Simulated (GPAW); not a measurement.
# MnNi3 (Pm-3m) in GPAW: notebook

Aim: see how the results for MnNi3 move with the level of theory and the settings. Levels: PBEsol, LDA, r2SCAN. Tasks: band structure, equation of state.

All numbers are computed with GPAW 26.7.0; they aren't measurements. Logs are shortened: lines on timing, memory, paths and dates and some standing lists are left out, and cuts for length are marked. The log counts tension as positive stress, the text compression.

### Step 1. Starting point

It takes space group Pm-3m (No. 221, cubic). The conventional cell has a = 3.593 Å, b = 3.593 Å, c = 3.593 Å, α = 90.00°, β = 90.00°, γ = 90.00°. Ni (site symmetry 4/mmm) has 8 Ni at 2.54 Å and 4 Mn at 2.54 Å as nearest neighbours. Mn (site symmetry m-3m) has 12 Ni at 2.54 Å as nearest neighbours.

### Step 2. Band structure, PBEsol, collinear spin, ferromagnetic start

run.py reads:

```python
from ase import Atoms
from ase.dft.bandgap import bandgap
from ase.io import write
from ase.units import GPa
from gpaw import GPAW, PW, setup_paths

setup_paths.insert(0, '.')

atoms = Atoms(['Ni', 'Ni', 'Ni', 'Mn'],
              cell=[[3.593, 0.0, 0.0],
                    [0.0, 3.593, 0.0],
                    [0.0, 0.0, 3.593]],
              scaled_positions=[[0.5, 0.5, 0.0],
                                [0.5, 0.0, 0.5],
                                [0.0, 0.5, 0.5],
                                [0.0, 0.0, 0.0]],
              pbc=True)
atoms.set_initial_magnetic_moments([1.0, 1.0, 1.0, 4.0])

calc = GPAW(mode=PW(600),
            xc='PBEsol',
            kpts={'size': (6, 6, 6), 'gamma': True},
            occupations={'name': 'fermi-dirac', 'width': 0.05},
            nbands=54,
            convergence={'density': 1e-05, 'energy': 1e-05},
            maxiter=150,
            txt='gpaw.txt')
atoms.calc = calc
energy = atoms.get_potential_energy()
forces = atoms.get_forces()
stress = atoms.get_stress()
calc.write('gs.gpw')
write('result.traj', atoms)
print(f'Energy: {energy:.6f} eV')
print('Forces (eV/A):')
print(forces.round(4))
print('Stress (GPa):', (stress / GPa).round(3))
print('Moments:', calc.get_magnetic_moments().round(3))
print('Fermi level:', round(calc.get_fermi_level(), 4), 'eV')
print(f'Gap: {bandgap(calc)[0]:.4f} eV, direct: {bandgap(calc, direct=True)[0]:.4f} eV')

path = atoms.cell.bandpath('GXMGRX,MR', npoints=100, eps=1e-4)
bs_calc = calc.fixed_density(kpts=path, symmetry='off', nbands=72,
                             convergence={'bands': 'CBM+6.0', 'eigenstates': 1e-6}, txt='bands.txt')
bs = bs_calc.band_structure()
bs.write('bs.json')
print(f'Gap on the path: {bandgap(bs_calc)[0]:.4f} eV')
```

Potentials or basis: PAW data sets generated in the run's folder for this functional, pw.

Command:

```bash
$ gpaw-setup -f PBEsol Mn Ni
$ OMP_NUM_THREADS=1 python run.py
```

gpaw.txt:

```text
__  _  _
 | _ |_)|_||  |
 |__||  | ||/\| - 26.7.0

Input parameters:
  mode=PW(ecut=600.0),
  convergence={'density': 1e-05, 'energy': 1e-05},
  kpts=MonkhorstPack(size=(6, 6, 6), gamma=True),
  maxiter=150,
  nbands=54,
  occupations=Occupations(name='fermi-dirac', width=0.05),
  xc=XC(name='PBEsol')

Diagonalizing LCAO Hamiltonian
Converting LCAO to pw mode
   .--------.
  /|        |
 * |        |
 |Ni        |
 | .-Ni-----.
 |/    Ni  /
 Mn-------*

Atoms  # Å, Bohr magnetons
|   | symbol |        x |        y |        z |    initial magnetic moments |
|---|--------|----------|----------|----------|-----------------------------|
| 0 |     Ni | 1.796500 | 1.796500 | 0.000000 | ( 0.0000,  0.0000,  1.0000) |
| 1 |     Ni | 1.796500 | 0.000000 | 1.796500 | ( 0.0000,  0.0000,  1.0000) |
| 2 |     Ni | 0.000000 | 1.796500 | 1.796500 | ( 0.0000,  0.0000,  1.0000) |
| 3 |     Mn | 0.000000 | 0.000000 | 0.000000 | ( 0.0000,  0.0000,  4.0000) |

Unit cell  # Å
| periodic |        x |        y |        z |  lengths |    angles |
|----------|----------|----------|----------|----------|-----------|
|      yes | 3.593000 | 0.000000 | 0.000000 | 3.593000 | 90.000000 |
|      yes | 0.000000 | 3.593000 | 0.000000 | 3.593000 | 90.000000 |
|      yes | 0.000000 | 0.000000 | 3.593000 | 3.593000 | 90.000000 |

Number of symmetries: 48
Symmetry operations  # r_c * U_cc + t_c -> r_c
|    | kind |            matrix            |
|----|------|------------------------------|
|  0 |  E   |  1, 0, 0,  0, 1, 0,  0, 0, 1 |
|  1 |  σ   |  1, 0, 0,  0, 1, 0,  0, 0,-1 |
|  2 |  σ   |  1, 0, 0,  0, 0, 1,  0, 1, 0 |
|  3 |  C4  |  1, 0, 0,  0, 0, 1,  0,-1, 0 |
|  4 |  C4  |  1, 0, 0,  0, 0,-1,  0, 1, 0 |
|  5 |  σ   |  1, 0, 0,  0, 0,-1,  0,-1, 0 |
|  6 |  σ   |  1, 0, 0,  0,-1, 0,  0, 0, 1 |
|  7 |  C2  |  1, 0, 0,  0,-1, 0,  0, 0,-1 |
|  8 |  σ   |  0, 1, 0,  1, 0, 0,  0, 0, 1 |
|  9 |  C2  |  0, 1, 0,  1, 0, 0,  0, 0,-1 |
| 10 |  C3  |  0, 1, 0,  0, 0, 1,  1, 0, 0 |
| 11 |  S6  |  0, 1, 0,  0, 0, 1, -1, 0, 0 |
| 12 |  S6  |  0, 1, 0,  0, 0,-1,  1, 0, 0 |
| 13 |  C3  |  0, 1, 0,  0, 0,-1, -1, 0, 0 |
| 14 |  C4  |  0, 1, 0, -1, 0, 0,  0, 0, 1 |
| 15 |  S4  |  0, 1, 0, -1, 0, 0,  0, 0,-1 |
| 16 |  C3  |  0, 0, 1,  1, 0, 0,  0, 1, 0 |
| 17 |  S6  |  0, 0, 1,  1, 0, 0,  0,-1, 0 |
| 18 |  σ   |  0, 0, 1,  0, 1, 0,  1, 0, 0 |
| 19 |  C4  |  0, 0, 1,  0, 1, 0, -1, 0, 0 |
| 20 |  C2  |  0, 0, 1,  0,-1, 0,  1, 0, 0 |
| 21 |  S4  |  0, 0, 1,  0,-1, 0, -1, 0, 0 |
| 22 |  S6  |  0, 0, 1, -1, 0, 0,  0, 1, 0 |
| 23 |  C3  |  0, 0, 1, -1, 0, 0,  0,-1, 0 |
| 24 |  S6  |  0, 0,-1,  1, 0, 0,  0, 1, 0 |
| 25 |  C3  |  0, 0,-1,  1, 0, 0,  0,-1, 0 |
| 26 |  C4  |  0, 0,-1,  0, 1, 0,  1, 0, 0 |
| 27 |  σ   |  0, 0,-1,  0, 1, 0, -1, 0, 0 |
| 28 |  S4  |  0, 0,-1,  0,-1, 0,  1, 0, 0 |
| 29 |  C2  |  0, 0,-1,  0,-1, 0, -1, 0, 0 |
| 30 |  C3  |  0, 0,-1, -1, 0, 0,  0, 1, 0 |
| 31 |  S6  |  0, 0,-1, -1, 0, 0,  0,-1, 0 |
| 32 |  C4  |  0,-1, 0,  1, 0, 0,  0, 0, 1 |
| 33 |  S4  |  0,-1, 0,  1, 0, 0,  0, 0,-1 |
| 34 |  S6  |  0,-1, 0,  0, 0, 1,  1, 0, 0 |
| 35 |  C3  |  0,-1, 0,  0, 0, 1, -1, 0, 0 |
| 36 |  C3  |  0,-1, 0,  0, 0,-1,  1, 0, 0 |
| 37 |  S6  |  0,-1, 0,  0, 0,-1, -1, 0, 0 |
| 38 |  σ   |  0,-1, 0, -1, 0, 0,  0, 0, 1 |
| 39 |  C2  |  0,-1, 0, -1, 0, 0,  0, 0,-1 |
| 40 |  σ   | -1, 0, 0,  0, 1, 0,  0, 0, 1 |
| 41 |  C2  | -1, 0, 0,  0, 1, 0,  0, 0,-1 |
| 42 |  C2  | -1, 0, 0,  0, 0, 1,  0, 1, 0 |
| 43 |  S4  | -1, 0, 0,  0, 0, 1,  0,-1, 0 |
| 44 |  S4  | -1, 0, 0,  0, 0,-1,  0, 1, 0 |
| 45 |  C2  | -1, 0, 0,  0, 0,-1,  0,-1, 0 |
| 46 |  C2  | -1, 0, 0,  0,-1, 0,  0, 0, 1 |
| 47 |  i   | -1, 0, 0,  0,-1, 0,  0, 0,-1 |

BZ-sampling:
  Number of BZ points: 216
  Number of IBZ points: 20

  Monkhorst-Pack size: [6, 6, 6]
  Monkhorst-Pack shift: [0.08333333333333333, 0.08333333333333333, 0.08333333333333333]

K-points  # in reciprocal-cell coordinates
|     |                                coordinates |     weight |
|-----|--------------------------------------------|------------|
|   0 | (  0.00000000,   0.00000000,   0.00000000) | 0.00462963 |
|   1 | (  0.16666667,   0.00000000,   0.00000000) | 0.02777778 |
|   2 | (  0.16666667,   0.16666667,   0.00000000) | 0.05555556 |
|   3 | (  0.16666667,   0.16666667,   0.16666667) | 0.03703704 |
|   4 | (  0.33333333,   0.00000000,   0.00000000) | 0.02777778 |
|   5 | (  0.33333333,   0.16666667,   0.00000000) | 0.11111111 |
|   6 | (  0.33333333,   0.16666667,   0.16666667) | 0.11111111 |
|   7 | (  0.33333333,   0.33333333,   0.00000000) | 0.05555556 |
|   8 | (  0.33333333,   0.33333333,   0.16666667) | 0.11111111 |
|   9 | (  0.33333333,   0.33333333,   0.33333333) | 0.03703704 |
| ... |                                            |            |
|  19 | (  0.50000000,   0.50000000,   0.50000000) | 0.00462963 |

Plane wave coefficients: 1568
Cutoff: 600.0 eV

Spin-components: 2 (collinear spins)
Bands:           54
Projectors:      24
Spin-degeneracy: 1
Datatype:        complex128

Parallelization:
  kpt:    1
  domain: 1
  band:   1

Density:
  Valence electrons: 63.0
  Components: 2
  Grid points: [21 21 21]
  Charge: 0.0  # |e|

Potential:
  Grid points: [21 21 21]

species:
  Ni:
    name:    Nickel
    Z:       28.0
    valence: 16
    core:    12
    charge:  0.0  # [|e|]
    compensation charges:
      type: gauss
      rc: 0.36  # [Å]
      lmax: 2
    cutoffs:
      filter: 2.14  # [Å]
      core: 1.98  # [Å]
    projectors
    | kind |    occ | energy [eV] | rcut [Å] |
    |------|--------|-------------|----------|
    |   4s |  2.000 |      -5.661 |    1.164 |
    |   3p |  6.000 |     -71.261 |    1.207 |
    |   4p |  0.000 |      -1.193 |    1.207 |
    |   3d |  8.000 |      -8.901 |    1.138 |
    |    s |        |      21.550 |    1.164 |
    |    d |        |      18.310 |    1.138 |

    Using partial waves for Ni as LCAO basis

  Mn:
    name:    Manganese
    Z:       25.0
    valence: 15
    core:    10
    charge:  0.0  # [|e|]
    compensation charges:
      type: gauss
      rc: 0.38  # [Å]
      lmax: 2
    cutoffs:
      filter: 2.14  # [Å]
      core: 0.86  # [Å]
    projectors
    | kind |    occ | energy [eV] | rcut [Å] |
    |------|--------|-------------|----------|
    |   3s |  2.000 |     -85.624 |    1.275 |
    |   4s |  2.000 |      -5.124 |    1.275 |
    |   3p |  6.000 |     -54.486 |    1.281 |
    |   4p |  0.000 |      -1.348 |    1.281 |
    |   3d |  5.000 |      -6.794 |    1.138 |
    |    d |        |      20.417 |    1.138 |

    Using partial waves for Mn as LCAO basis

Reference energy: -155481.079169  # eV

eigensolver:
  PPCG
  Converge bands: occupied
  niter=2

density mixing:
  MSR1-Mixer
  Pratt-step length: 0.05
  Maximum mixing coefficient: 0.75
  Old densities: 10
  SVD Regularization: 0.005
  Good broyden scale: 1.0
  Trust region scale: 1.0
  Backstep threshold: 4.0
  History deletion threshold: 6.0
  Fourier metric: weight=20.0, sigma=0.015

occupation numbers:
  Fermi-Dirac:
    width: 0.0500  # eV

poisson solver:
  ecut: 4800.0  # eV

xc functional:
  name: PBEsol with 2 nearest neighbor stencil

convergence criteria:
- Maximum integral of absolute [dens]ity change: 1e-05 electrons / valence electron
- Maximum [total energy] change in last 3 cyles: 1e-05 eV / valence electron
- Maximum integral of absolute [eigenst]ate change: 4e-08 eV^2 / valence electron
maximum number of iterations: 150

SCF iterations
|iter     | |      energy | eigst |  dens |  magmom |
|---------|-|-------------|-------|-------|---------|
|iter:   1| |  -34.073750 | +0.54 |       |  +7.0082|
|iter:   2| |  -33.982512 | -1.42 | -1.16 |  +6.8900|
|iter:   3| |  -34.049343 | -3.09 | -1.42 |  +6.7507|
|iter:   4| |  -34.478250 | -1.87 | -1.47 |  +5.3797|
|iter:   5| |  -34.440964 | -2.53 | -1.96 |  +4.5878|
|iter:   6| |  -34.472461 | -2.93 | -2.06 |  +4.9749|
|iter:   7| |  -34.474194 | -4.24 | -2.46 |  +4.8086|
|iter:   8| |  -34.474416 | -5.12 | -2.86 |  +4.7534|
|iter:   9| |  -34.474609c| -4.98 | -2.95 |  +4.7429|
|iter:  10| |  -34.474601c| -6.16 | -3.32 |  +4.7545|
|iter:  11| |  -34.474618c| -6.99 | -3.75 |  +4.7600|
|iter:  12| |  -34.474627c| -7.30 | -3.80 |  +4.7565|
|iter:  13| |  -34.474624c| -8.97c| -4.77 |  +4.7567|
|iter:  14| |  -34.474625c| -9.35c| -5.61c|  +4.7567|

Converged in 14 steps
Energy contributions relative to reference atoms: (reference = -155481.079169)

Energy contributions:
  Kinetic:          10.133213
  Coulomb:          -5.773499
  Zero:              0.434167
  External:          0.000000
  Xc:              -39.252066
  Entropy:          -0.032879
  Spinorbit:         0.000000
  ----------------------------
  Free energy:     -34.491064
  Extrapolated:    -34.474625

dipole moment: (-15.526157, -15.526157, -15.526157)  # |e|*Ang

Total magnetic moment: (0.000000, 0.000000, 4.756714)

Local magnetic moments
|        x |        y |        z |
|----------|----------|----------|
| 0.000000 | 0.000000 | 0.530820 |  # Ni   0
| 0.000000 | 0.000000 | 0.530820 |  # Ni   1
| 0.000000 | 0.000000 | 0.530820 |  # Ni   2
| 0.000000 | 0.000000 | 3.160414 |  # Mn   3

Fermi level: 8.104
Eigenvalues  # (at kpt = [0.000, 0.000, 0.000])
| band index |      eig [eV] | occ [0-1] |      eig [eV] | occ [0-1] |
|------------|---------------|-----------|---------------|-----------|
|          0 |       -72.120 |     1.000 |       -68.612 |     1.000 |
|        ... |               |           |               |           |
|         20 |         5.894 |     1.000 |         6.752 |     1.000 |
|         21 |         5.894 |     1.000 |         6.752 |     1.000 |
|         22 |         5.894 |     1.000 |         6.752 |     1.000 |
|         23 |         7.021 |     1.000 |         7.697 |     1.000 |
|         24 |         7.021 |     1.000 |         7.697 |     1.000 |
|         25 |         7.535 |     1.000 |         8.249 |     0.052 |
[... 8 lines left out ...]
|         34 |        10.380 |     0.000 |        10.557 |     0.000 |
|         35 |        10.380 |     0.000 |        10.557 |     0.000 |
|        ... |               |           |               |           |
|         53 |        34.317 |     0.000 |        34.572 |     0.000 |

No gap
No difference between direct/indirect transitions

Forces  # eV/Ang
|        x |        y |        z |
|----------|----------|----------|
|  0.00000 |  0.00000 |  0.00000 |  # Ni   0
| -0.00000 |  0.00000 |  0.00000 |  # Ni   1
|  0.00000 |  0.00000 |  0.00000 |  # Ni   2
| -0.00000 | -0.00000 | -0.00000 |  # Mn   3

Stress tensor  # eV/Ang^3
|        x |        y |        z |
|----------|----------|----------|
| 0.070803 | 0.000000 | 0.000000 |
| 0.000000 | 0.070803 | 0.000000 |
| 0.000000 | 0.000000 | 0.070803 |

# Writing to gs.gpw (mode='')
```

Wall time 4.7 min (1 thread of Arm Neoverse V2, shared host); peak memory 0.65 GiB.

Results:

| Item | Value |
| --- | --- |
| Free energy | -34.4911 eV |
| Pressure | -11.3 GPa |
| Band gap along the path | none (metal or under the smearing width) |
| Net moment | 4.76 μB per cell |
| Site moments | Ni +0.53; Mn +3.16 μB |

Levels at the corners of the path, in eV from the Fermi level:
Spin up:
```csv
point,band 32,band 33,band 34,band 35,band 36,band 37
Γ,0.14,0.14,0.14,2.28,2.28,2.28
X,-0.75,-0.67,-0.39,0.14,7.55,7.55
M,-1.03,-1.03,0.91,0.91,1.46,1.55
Γ,0.14,0.14,0.14,2.28,2.28,2.28
R,-0.34,-0.19,-0.19,-0.18,-0.18,-0.18
X,-0.75,-0.67,-0.39,0.14,7.55,7.55
M,-1.03,-1.03,0.91,0.91,1.46,1.55
R,-0.34,-0.19,-0.19,-0.18,-0.18,-0.18
```
Spin down:
| point | band 25 | band 26 | band 27 | band 28 | band 29 | band 30 | band 31 | band 32 | band 33 | band 34 |
| --- | --- | --- | --- | --- | --- | --- | --- | --- | --- | --- |
| Γ | -0.41 | 0.15 | 0.41 | 0.41 | 0.41 | 1.91 | 1.91 | 2.43 | 2.43 | 2.43 |
| X | -1.04 | -0.82 | -0.82 | -0.71 | -0.26 | 0.41 | 0.86 | 0.86 | 1.48 | 1.76 |
| M | -1.17 | -1.06 | -1.06 | -1.02 | -0.72 | -0.52 | 1.23 | 1.23 | 1.53 | 1.53 |
| Γ | -0.41 | 0.15 | 0.41 | 0.41 | 0.41 | 1.91 | 1.91 | 2.43 | 2.43 | 2.43 |
| R | -1.12 | -0.45 | -0.15 | -0.15 | -0.15 | 0.20 | 0.20 | 0.20 | 1.59 | 1.59 |
| X | -1.04 | -0.82 | -0.82 | -0.71 | -0.26 | 0.41 | 0.86 | 0.86 | 1.48 | 1.76 |
| M | -1.17 | -1.06 | -1.06 | -1.02 | -0.72 | -0.52 | 1.23 | 1.23 | 1.53 | 1.53 |
| R | -1.12 | -0.45 | -0.15 | -0.15 | -0.15 | 0.20 | 0.20 | 0.20 | 1.59 | 1.59 |

Caveat: the stock nickel data set gives pressures a few GPa off other programs.

(Part 1 of 2 ends here.)
